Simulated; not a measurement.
BiO:

```
Bi O
1.0
     1.99990    1.15464    3.12233
    -1.99990    1.15464    3.12233
     0.00000   -2.30928    3.12233
Bi O
1 1
Direct
  0.00727 0.00727 0.00727
  0.26773 0.26773 0.26773
```

The cell comes from a database or a generator and needn't be the stable form of this composition.

Program: an electronic-structure code. Alike in all runs: potentials or basis built-in PAW; no spin polarisation; cell as given; cutoff (eV) 420; smearing fermi-dirac 0.05 eV. Hardware: 2 threads of Arm Neoverse V1, on a shared host.

**Question.** Order these runs on this cell by their wall time, lowest first.
A. task projected density of states; level PBE0; k mesh 5 × 5 × 5; mesh quality coarse
B. task projected density of states; level PBEsol; k mesh 5 × 5 × 5; mesh quality coarse
C. task band structure; level PBEsol; k mesh 8 × 8 × 8; points for each segment of the path 14; mesh quality not flagged

**Answer.** B (2.9 s), C (6.5 s), A (27 s).

Caveats: some runs use coarse meshes; spin-orbit coupling is left out, which moves the levels of the heavy elements; an odd number of electrons without spin polarisation forces a metal; a magnetic or distorted state may lie lower.
